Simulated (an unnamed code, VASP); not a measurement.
## B27P26 (V_P): VASP beside the unnamed code

One calculation is typed for both programs; each brings its own data sets. How far apart do they land? The cell is taken from a series of runs on this material, whose earlier steps may have relaxed, scaled, displaced or heated it; both programs get it as it stands.

Calculated with the unnamed code; plane waves, with VASP 6.6.1 beside it; r2SCAN.

### Step 1. The structure

The cell holds 53 atoms: 27 B and 26 P. Its edges and angles: a = 9.623 Å, b = 9.623 Å, c = 9.623 Å, α = 60.0°, β = 60.0°, γ = 60.0°. It derives from BP (BP (F-43m)). Nearest the centre at fractional (0.250, 0.583, 0.583): B15 at 2.10 Å, B9 at 2.11 Å, B17 at 2.11 Å, B18 at 2.13 Å, P30 at 3.18 Å, P29 at 3.18 Å, P37 at 3.18 Å, P50 at 3.19 Å.

As a file:

```
B P
1.0
     0.00000    6.80456    6.80456
     6.80456    0.00000    6.80456
     6.80456    6.80456    0.00000
B P
27 26
Direct
  0.99983 0.00052 0.99975
  0.99997 0.00026 0.33301
  0.00000 0.00022 0.66668
  0.99998 0.33378 0.99947
  0.99998 0.33379 0.33302
  0.99994 0.33375 0.66659
  0.00001 0.66745 0.99944
  0.99994 0.66736 0.33298
  0.98175 0.67317 0.67238
  0.33310 0.00067 0.99985
  0.33364 0.00022 0.33304
  0.33312 0.00078 0.66616
  0.33365 0.33381 0.99943
  0.33355 0.33375 0.33298
  0.33937 0.31548 0.67241
  0.33312 0.66693 0.99999
  0.33934 0.67317 0.31479
  0.34011 0.67394 0.67315
  0.66669 0.00048 0.99973
  0.66672 0.00052 0.33287
  0.66681 0.00067 0.66614
  0.66672 0.33364 0.99976
  0.66643 0.33378 0.33302
  0.66639 0.33381 0.66668
  0.66684 0.66690 0.99988
  0.66640 0.66745 0.33304
  0.66695 0.66693 0.66616
  0.24994 0.25041 0.24962
  0.24923 0.25339 0.58227
  0.24936 0.25327 0.91473
  0.24923 0.58305 0.25259
  0.24950 0.58330 0.91488
  0.24934 0.91558 0.25246
  0.24949 0.91568 0.58253
  0.24977 0.91717 0.91639
  0.58325 0.25048 0.24972
  0.58169 0.25327 0.58240
  0.58327 0.25044 0.91631
  0.58173 0.58316 0.25249
  0.58184 0.58330 0.58254
  0.58336 0.58357 0.91640
  0.58326 0.91707 0.24969
  0.58335 0.91717 0.58280
  0.58335 0.91715 0.91638
  0.91661 0.25045 0.24965
  0.91658 0.25041 0.58298
  0.91668 0.25048 0.91628
  0.91659 0.58375 0.24963
  0.91955 0.58305 0.58227
  0.91945 0.58316 0.91477
  0.91668 0.91705 0.24972
  0.91942 0.91558 0.58238
  0.91665 0.91707 0.91630
```

### Step 2. The unnamed code: single point, r2SCAN

The unnamed code runs on its PAW soft_1 files.

With cell and atoms fixed, the geometry can't cause a difference; cores, projectors, grids and the points listed under the comparison can.

File input.yaml:

```yaml
crystal:
  checkpoint: "../q0_M1.relax.run"
  host: checkpoint
basis:
  ecutwfc: 500
  xc_grid: 2
hamiltonian:
  xc: r2scan
  pseudopotentials: { kind: paw, paw: { folder: soft_1 } }
kpoints:
  mp_grid: { grid: [2, 2, 2], shift: [0.5, 0.5, 0.5] }
magnetization:
  spin_polarized: true
  initial_magnetization: 1
  spin_locking: { lock_magnetization: hard }
scf:
  occupations: { method: fixed }
  max_iter: 60
output:
  forces: true
  eigenvalues: true
  charged_corrections:
    epsilon: 9.31
    static_epsilon: 9.42
    defect_position: [0.25, 0.583333, 0.583333]
  eigenstates: { localisation: true }
  populations: true
  efg: {}
checkpoint:
  read: "../q0_M1.relax.run"
  write: "../q0_M1.point.run"
  compress: false
  write_wavefunctions: false
  write_every: 100000
```

The run is started by

```console
> dft run input.yaml --threads 4 --pin off --max-ram 7536MiB --backend cpu --events-out ev --progress --plain --runs-dir out
```

Numbers of over 12 decimals in the logs are rounded to 6 here.

What it wrote:

```text
Warning: at least one further symmetry operation maps every atom of the structure, as the run holds it, onto an atom to within 2.77e-5 (fractional), and is not used: no operation is sought that the atoms, as the run holds them, miss by more than 2.00e-5, twice crystal.symmetry.tolerance (1.0e-5). The run uses 1 unitary operations. The run imposes no operation that its atoms and lattice do not hold. Figures that only  [...]
Warning: This run holds its total moment fixed (magnetization.spin_locking.lock_magnetization: hard) and mixes its density by anderson or broyden (scf.mixing.algorithm, typed or taken by auto). Slabs with a fixed moment have converged under broyden above another state at the same moment, at the default mixing steps and at smaller ones, and under scf.lower_state_search: standard, light or off a state that such a mixer [...]
crystal.checkpoint: the structure is that of <dir>, a `relax` run, at its step 5: its result, under r2scan at a charge of 0 e; 53 atoms read, 0 with a starting moment; crystal.structure_sha256 for this input is
Engine: dft, x86_64-unknown-linux-gnu
Pseudopotentials: kind: paw
Pseudopotential: B, paw, valence charge 3, recommended cutoff 500 eV (meta_gga), soft_1/B.paw
Pseudopotential: P, paw, valence charge 5, recommended cutoff 500 eV (meta_gga), soft_1/P.paw
Functional definition: r2SCAN
  parameter k0 = 0.174
  parameter k1 = 0.065
  parameter a1 = 4.9479
  exchange = r2scan_x(k0 = k0, k1 = k1, a1 = a1)
  correlation = r2scan_c
Crystal: 53 atoms, lattice volume = 630.129 Å³
Basis set: ecut = 500 eV, 16049 PW (Γ), exchange–correlation on 144×144×144 points (8 copies of the dense FFT grid, shifted against one another)
Bands: 159, of which v1, the nominal top of the filled ones, is band 106 counted from 1 (105 counted from 0)
Symmetry: 1 space group operations
Space group: P1 (ITA 1), of the structure as read, at distance tolerance 8.6e-5 Å
Magnetic group: BNS 1.1 (UNI 1), of the structure as read, at distance tolerance 8.6e-5 Å
k-points: 4 of 8 (time reversal used)
Non-local potential: B, projectors of the file, l = 0: 2, l = 1: 2, l = 2: 1
Non-local potential: P, projectors of the file, l = 0: 2, l = 1: 2, l = 2: 1
PAW form: soft (Blöchl's): semilocal exchange-correlation on the pseudo side does not see the compensation charge
PAW frozen core: B, regenerated for the run's functional (the file was generated under x = pbe(κ = 0.804, μ = 0.219515), c = pbe(β = 0.066725))
PAW frozen core: P, regenerated for the run's functional (the file was generated under x = pbe(κ = 0.804, μ = 0.219515), c = pbe(β = 0.066725))
PAW one-centre angular grid: B, 302 points (default); XC on 223 of its mesh's 2233 points in the sphere
PAW one-centre angular grid: P, 302 points (default); XC on 160 Gauss nodes
Initial density: read from a saved state, or passed on in memory by an earlier SCF of this step, an earlier step, the calling program or the single point that the run made first
Stability of the state it starts from, as read at its close in the collinear treatment: not read, because the mixer in use, unlike msr1, does not test its closes by its own steps (another_mixer); its run was given moments
Starting moments: Σ|m| = 1 μB on 53 of 53 sites; this step starts from the density that it was given
Initial wavefunctions: those read from a saved state, or passed on in memory by an earlier step or the calling program
Functional: x = r2scan, c = r2scan; τ floored in thin density (d = 2e-4 eV/Å³)
SCF iter   1: F=—  HF=-23985.659117 eV  |F-HF|=—  |Δ(HF+E_count)|=         —  Δρ=3.11e-7 (↑3.11e-7 ↓3.07e-7)  dr2=2.14e-9  dr2_τ=1.31e-11  dr2_m=6.93e-12  M=1.000 μB ∫|m|=1.184 μB  β_m=1.20  ethr=3.22e-12  ⟨swp⟩=3.5  Hψ=2985  notcnv=0
preconditioner: auto → Resta (q_TF=auto, 2.274 Å⁻¹)  ε∞=4.6  [insulator: Δε(μ)=0.235 eV  Ē_g=11.269 eV  n_scr=136 (ndim 8)  ℏωp=21.5 eV  f_vac=0.000  ε∞_Penn≈4.6]
[...]
electrostatic potential = -1494.692840 V   contact ρ = 16084.041793 e/Å³   contact ρ_s (e/Å³): all electrons -0.011139, valence -0.010110
  atom  50  B  V_zz =    -0.058824   η = 0.9154   by run symmetry: allowed
            electrostatic potential = -325.396807 V   contact ρ = 485.050348 e/Å³   contact ρ_s (e/Å³): all electrons +0.009462, valence +0.010895
  atom  51  P  V_zz =    +1.024149   η = 0.6670   by run symmetry: allowed
            electrostatic potential = -1494.697218 V   contact ρ = 16083.973282 e/Å³   contact ρ_s (e/Å³): all electrons -0.007582, valence -0.000315
  atom  52  B  V_zz =    +0.214124   η = 0.2257   by run symmetry: allowed
            electrostatic potential = -325.286790 V   contact ρ = 485.231086 e/Å³   contact ρ_s (e/Å³): all electrons +0.127073, valence +0.122105
  atom  53  P  V_zz =    +0.194651   η = 0.2917   by run symmetry: allowed
            electrostatic potential = -1494.695850 V   contact ρ = 16084.039294 e/Å³   contact ρ_s (e/Å³): all electrons -0.011663, valence -0.010485
--- Band table (eV; the first three rows and the last of 8) ---
  k-point 0 ↑: bands = [... 102 lower, 7.6483, 8.3421, 8.3422, 9.9556, 10.3356, 10.3362, 10.8194, 10.8195, ... 49 higher]
  k-point 1 ↑: bands = [... 102 lower, 7.8139, 8.0710, 8.2385, 9.3763, 10.1904, 10.2635, 10.7081, 11.5582, ... 49 higher]
  k-point 2 ↑: bands = [... 102 lower, 7.8139, 8.0706, 8.2383, 9.3760, 10.1904, 10.2640, 10.7081, 11.5583, ... 49 higher]
  k-point 3 ↓: bands = [... 102 lower, 7.8639, 8.0989, 8.6703, 10.0210, 10.6720, 10.7463, 10.9011, 11.5737, ... 49 higher]
--- Löwdin populations: 53 sites ---
  site symbol       q [e]    m [muB]
     0      B      3.6322     0.0038
     1      P      4.3010    -0.0014
     2      B      3.6334     0.0064
     3      P      4.2807    -0.0075
     4      B      3.6329     0.0047
     5      P      4.2802    -0.0107
     6      B      3.6334     0.0064
     7      P      4.2809    -0.0075
     8      B      3.6352     0.0027
     9      B      3.6325     0.0034
    10      P      4.2770    -0.0077
    11      B      3.6329     0.0047
    12      P      4.2804    -0.0106
    13      B      3.6325     0.0034
    14      P      4.2771    -0.0077
    15      B      3.5373     0.2387
    16      P      4.3093    -0.0006
    17      B      3.6104     0.0223
    18      P      4.2972    -0.0011
    19      B      3.6328     0.0047
    20      P      4.2802    -0.0107
    21      B      3.6101     0.0178
    22      P      4.2970    -0.0010
    23      B      3.6328     0.0047
[...]
45      B      3.6329     0.0047
    46      P      4.2803    -0.0107
    47      B      3.6104     0.0223
    48      P      4.2972    -0.0011
    49      B      3.6329     0.0047
    50      P      4.2804    -0.0107
    51      B      3.6101     0.0178
    52      P      4.2970    -0.0010
  spilling = 0.008735 (of n_electrons = 211.000000)
```

Elapsed: 53 s, on 4 threads of Intel Xeon Platinum 8259CL at 2.50GHz (Skylake/Cascade Lake), shared host; peak memory 2.9 GiB.

### Step 3. VASP: single point, r2SCAN

The same cell, functional and mesh now go to VASP, with its own data sets.

Lines of VASP's logs that name or quote its potential files are left out.

File INCAR:

```
SYSTEM = B27P26
PREC = Accurate
ENCUT = 460
EDIFF = 1E-06
NELM = 200
ISMEAR = 0
SIGMA = 0.01
LREAL = Auto
ALGO = Normal
METAGGA = R2SCAN
LASPH = .TRUE.
NBANDS = 144
ISPIN = 2
MAGMOM = 0 0 0 0 0 0 0 0 0.09 0.01 0 0.01 0 0 0.09 0.01 0.09 0.08 0 0 0.01 0 0 0 0.01 0 0.01 -0 0 -0 0 0 -0 0 -0 -0 -0 -0 -0 0 -0 -0 -0 -0 -0 -0 -0 -0 0 -0 -0 -0 -0
LORBIT = 11
LWAVE = .FALSE.
LCHARG = .FALSE.
ISIF = 2
ISYM = 0
NUPDOWN = 1
GGA_COMPAT = .FALSE.
LMIXTAU = .TRUE.
KPAR = 4
```

File POSCAR:

```
B27P26
1.0
    0.0000000000      6.8045562257      6.8045562257
    6.8045562257      0.0000000000      6.8045562257
    6.8045562257      6.8045562257      0.0000000000
B P
27 26
Direct
    0.9998336598      0.0005163827      0.9997540924
    0.9999670832      0.0002630021      0.3330057921
    0.9999998152      0.0002207483      0.6666801473
    0.9999828002      0.3337779411      0.9994716600
    0.9999777983      0.3337867612      0.3330165073
    0.9999419102      0.3337534120      0.6665898221
    0.0000062558      0.6674457621      0.9994413915
    0.9999414658      0.6673583448      0.3329801747
    0.9817502299      0.6731694335      0.6723779241
    0.3331010293      0.0006670713      0.9998474658
    0.3336414384      0.0002207483      0.3330385241
    0.3331169985      0.0007819419      0.6661557074
    0.3336455746      0.3338119119      0.9994331955
    0.3335511131      0.3337534120      0.3329806192
    0.3393728893      0.3154765949      0.6724115982
    0.3331163316      0.6669295607      0.9999910074
    0.3393392151      0.6731694335      0.3147889389
    0.3401123456      0.6739416988      0.6731510545
    0.6666888316      0.0004826650      0.9997275405
    0.6667153834      0.0005163827      0.3328723687
    0.6668087568      0.0006670713      0.6661397383
    0.6667173654      0.3336365028      0.9997560744
    0.6664329510      0.3337779411      0.3330215091
    0.6663944866      0.3338119119      0.6666842835
    0.6668422275      0.6669044857      0.9998809364
    0.6664026825      0.6674457621      0.3330449648
    0.6669522985      0.6669295607      0.6661550405
    0.2499440377      0.2504130086      0.2496207208
    0.2492271853      0.2533912936      0.5822658942
    0.2493627321      0.2532723706      0.9147333142
    0.2492311392      0.5830451392      0.2525922994
    0.2494985424      0.5833030278      0.9148823555
    0.2493411293      0.9155795699      0.2524616819
    0.2494890981      0.9156764734      0.5825278071
    0.2497653416      0.9171678029      0.9163883488
    0.5832458396      0.2504762652      0.2497202856
    0.5816946053      0.2532723706      0.5824014410
    0.5832694806      0.2504447397      0.9163081895
    0.5817269138      0.5831584436      0.2524883882
    0.5818436466      0.5833030278      0.5825372513
    0.5833569408      0.5835730635      0.9163956498
    0.5832642891      0.9170659970      0.2496883783
    0.5833496399      0.9171678029      0.5828040505
    0.5833453038      0.9171516362      0.9163840127
    0.9166095661      0.2504468080      0.2496482750
    0.9165820119      0.2504130086      0.5829827466
    0.9166815767      0.2504762652      0.9162845485
    0.9165917517      0.5837492766      0.2496304606
    0.9195535905      0.5830451392      0.5822698481
    0.9194496792      0.5831584436      0.9147656226
    0.9166768833      0.9170547411      0.2497155922
    0.9194229729      0.9155795699      0.5823798383
    0.9166496694      0.9170659970      0.9163029980
```

File KPOINTS:

```
Points of the shifted mesh
8
Reciprocal
 0.2500000000  0.2500000000  0.2500000000 1
 0.2500000000  0.2500000000  0.7500000000 1
 0.2500000000  0.7500000000  0.2500000000 1
 0.2500000000  0.7500000000  0.7500000000 1
 0.7500000000  0.2500000000  0.2500000000 1
 0.7500000000  0.2500000000  0.7500000000 1
 0.7500000000  0.7500000000  0.2500000000 1
 0.7500000000  0.7500000000  0.7500000000 1
```

The projector-augmented-wave data sets are B and P (PBE family, release 64).

The run is started by

```console
> mpirun -np 8 vasp_std
```

What it wrote:

```text
[banner, memory and clock lines left out]
running    8 mpi-ranks, on    1 nodes
[...]
|                                                                             |
|           W    W    AA    RRRRR   N    N  II  N    N   GGGG   !!!           |
|           W    W   A  A   R    R  NN   N  II  NN   N  G    G  !!!           |
|           W    W  A    A  R    R  N N  N  II  N N  N  G       !!!           |
|           W WW W  AAAAAA  RRRRR   N  N N  II  N  N N  G  GGG   !            |
|           WW  WW  A    A  R   R   N   NN  II  N   NN  G    G                |
|           W    W  A    A  R    R  N    N  II  N    N   GGGG   !!!           |
|                                                                             |
|     For optimal performance we recommend to set                             |
|       NCORE = 2 up to number-of-cores-per-socket                            |
|     NCORE specifies how many cores store one orbital (NPAR=cpu/NCORE).      |
|     This setting can greatly improve the performance of VASP for DFT.       |
[...]
|                                                                             |
|     You enforced a specific xc type in the INCAR file but a different       |
|     [... a line on the potential file left out ...]
|     I HOPE YOU KNOW WHAT YOU ARE DOING!                                     |
|                                                                             |

 LDA part: xc-table for (None), standard interpolation
 POSCAR, INCAR and KPOINTS ok, starting setup
[...]
entering main loop
       N       E                     dE             d eps       ncg     rms          rms(c)
DAV:   1     0.513636732130E+03    0.51364E+03   -0.88910E+04  4608   0.122E+03
DAV:   2    -0.437915411231E+03   -0.95155E+03   -0.89803E+03  5592   0.220E+02
DAV:   3    -0.499909454239E+03   -0.61994E+02   -0.61030E+02  5720   0.531E+01
DAV:   4    -0.501290213211E+03   -0.13808E+01   -0.13702E+01  5752   0.843E+00
[...]
DAV:  16    -0.452663911676E+03   -0.68839E-05   -0.20863E-05  5712   0.146E-02    0.582E-03
DAV:  17    -0.452663913595E+03   -0.19190E-05   -0.34046E-06  4232   0.540E-03    0.252E-03
DAV:  18    -0.452663913856E+03   -0.26134E-06   -0.50054E-07  3200   0.215E-03
   1 F= -.45266391E+03 E0= -.45266391E+03  d E =-.581067E-18  mag=     1.0000
```

Parts of OUTCAR (step 3):

```text
  FREE ENERGIE OF THE ION-ELECTRON SYSTEM (eV)
  ---------------------------------------------------
  free  energy   TOTEN  =      -452.6639138561 eV

  energy  without entropy=     -452.6639138561  energy(sigma->0) =     -452.66391386

 magnetization (x)
# of ion       s       p       d       tot
------------------------------------------
    1        0.000   0.002   0.000   0.002
    2        0.001   0.003   0.000   0.003
    3        0.000   0.002   0.000   0.003
    4        0.001   0.003   0.000   0.003
    5        0.000   0.001   0.000   0.001
    6        0.001   0.001   0.000   0.002
    7        0.000   0.002   0.000   0.003
    8        0.001   0.001   0.000   0.002
    9        0.024   0.089   0.000   0.113
   10        0.006   0.004   0.000   0.011
   11        0.000   0.002   0.000   0.003
   12        0.005   0.005   0.000   0.010
   13        0.000   0.002   0.000   0.003
[...]
--------------------------------------------------
tot          0.131   0.338   0.000   0.468

[... 1 further part left out ...]
```

The run ends at a pressure of -0.91 GPa, with forces up to 0.033 eV/Å.

### Step 4. Comparison

Known differences besides the potentials themselves: VASP starts from the moments at which the unnamed code ended; VASP keeps PBE cores, the unnamed code makes them for the functional; fixed occupations in the unnamed code, narrow Gaussian smearing in VASP; the cutoff is 500 eV in the unnamed code and 460 eV in VASP (PREC = Accurate, projectors in real space); site moments are counted in spheres of each program's own size. Total energies have different zeros and are not compared.

The two programs side by side:

```tsv
quantity	unnamed code	VASP	difference
total moment, fixed by the input (μB)	1.00	1.00	0.00
moment on B15 (μB)	0.10	0.11	-0.02
moment on B9 (μB)	0.10	0.11	-0.02
moment on B17 (μB)	0.10	0.11	-0.02
moment on B18 (μB)	0.08	0.09	-0.01
```

The largest component of a force difference here is 15 meV/Å.

### Step 5. Results

```json
{"difference in moment on B15 (single point, r2SCAN)": "-0.018 μB"}
```

The difference in moment on B15 is -0.018 μB (single point, r2SCAN). How closely two codes agree says nothing of how well the functional describes the real material.

[Lines on the potential files, build, host, timing and source positions are cut from VASP's logs without a mark.]

[Logs are printed without paths, hosts, clocks, repeated set-up lines and the standing remarks that a program may print on its own settings, such as how far it seeks lower states.]

[Hosts, paths, dates, database ids (printed as entryN), source tags and the programs' standing remarks are cut or masked in the printed files.]

[VASP runs that did not converge can be left out without a line of their own.]
